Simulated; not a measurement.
Notes on CdSnF6

```
F Cd Sn
1.0
     2.70721    1.56301    4.86322
    -2.70721    1.56301    4.86322
     0.00000   -3.12601    4.86322
F Cd Sn
6 1 1
Direct
  0.42100 0.80900 0.01900
  0.01900 0.42100 0.80900
  0.80900 0.01900 0.42100
  0.57900 0.19100 0.98100
  0.98100 0.57900 0.19100
  0.19100 0.98100 0.57900
  0.50000 0.50000 0.50000
  0.00000 0.00000 0.00000
```

The numbers come from plane-wave PAW DFT: r2SCAN, no spin polarisation, 500 eV, 6×6×6 Γ-centred k points, fermi-dirac occupations (width 0.1 eV). Nothing was relaxed.

Describe some of the short contacts.

F–Sn at 2.07 Å: least valence density 0.58 e/Å³ and ELF 0.19 there. Cd–F at 2.46 Å: least valence density 0.22 e/Å³ and ELF 0.07 there. These are pseudo-fields; inside the PAW spheres they differ from the all-electron ones.

Is the cell too large or too small?

The pressure is -13.5 GPa (compression positive), so with the atoms held at these fractions the cell would first shrink; the forces are large, so a full relaxation may end otherwise. The principal stresses -14.6, -14.6, -11.2 GPa differ, so its shape would change too.

Is it stable against the elements?

-2.45 eV an atom against the elements' usual phases (free molecules for gases, crystals otherwise, with no correction for O₂ or N₂), so it is bound against them; other compounds may still compete. Relaxing would lower it.

Give the Bader charges.

Bader charges in e: Cd +1.57, Sn +2.73, F -0.72. In the mean Sn gives up most and F takes most.

Which orbitals make up the band edges?

Within 0.7 eV of the edges, the states project mainly on F p (98 %) below the gap and on Cd s (47 %), Sn s (23 %) and F p (20 %) above it.

What is the band gap?

The gap is 3.57 eV, indirect (the least direct gap found is 3.63 eV).

Which atom feels the largest force, and which way?

The largest is on F1 (and as large on other atoms): 1.59 eV/Å, components (-0.87, -1.12, -0.72). It makes 37° with the line to a nearest neighbour, Sn8 at 2.07 Å, pointing towards it.

Origin: a database entry at a rescaled volume. 

The run behind this (8 atoms in its input) needed 84 s (wall time) on one thread (processor not recorded). The program was a development build.
